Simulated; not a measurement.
# Two inputs for GaPO₄

Cell: a refined structure from the COD.

Space group P3_121 (No. 152); a = 4.8990, c = 11.0340 Å, γ = 120.00°.

```csv
site,Wyckoff,site symmetry,x,y,z
Ga,3a,.2.,0.4565,0.0000,0.3333
P,3b,.2.,0.4558,0.0000,0.8333
O7,6c,1,0.4069,0.3169,0.3928
O13,6c,1,0.4087,0.2714,0.8723
```

One atom of each set is listed.

Reference run. Computed with an electronic-structure code: DFT, PBE, plane waves and PAW, scalar-relativistic, 420 eV cutoff, Γ-centred 5×5×2 k-points, Fermi–Dirac smearing 0.02 eV.

**Question.** The input is changed as follows: `scf.occupations.method`: fermi_dirac → gaussian; `scf.occupations.width`: 0.02 → 0.005; `total_charge`: not typed → 1. What happens to V_zz (10²¹ V/m²) and η?

**Answer.** 

```tsv
site	V_zz reference	η reference	V_zz changed	η changed
Ga	2.93	0.43	2.82	0.45
P	-0.54	0.28	-0.61	0.19
O7	11.40	0.40	10.06	0.17
O13	11.11	0.31	10.12	0.27
```

The largest change of V_zz is on O7, from 11.40 to 10.06. In per cent, |V_zz| changes by -4 on Ga, -12 to -9 on O (all sites that start above 2). Where |V_zz| stays above 0.1, η moves most on O7, from 0.40 to 0.17. The changed cell holds a charge of +1 on a uniform background, so it isn't the neutral crystal. It has an odd number of electrons and no spin polarisation, so the extra carrier is shared by both spins and spread out, where a real one carries spin and can localise. The gap no longer holds the Fermi energy in the changed run, so its gradients also hang on the k-mesh and the smearing. SCF iterations: 7 and 14.

On the reference run: The calculated pressure of 9 GPa (PBE) comes largely from the unrelaxed atoms: it is 2.8 GPa once they are relaxed in the same cell. The largest force is 0.9 eV/Å, so the atoms aren't at the calculated equilibrium and relaxing them would move these values.

Cost: 3 timed runs behind this (inputs of 18 atoms) took 19 to 72 s of wall time each, on one thread of Intel Xeon Platinum 8488C (Sapphire Rapids). Launch command: `dft run input.yaml --threads 1 --pin off --max-ram 2560MiB --backend cpu --events-out ev --progress --plain --runs-dir out`. The hosts were shared with other jobs. The program was a development build.
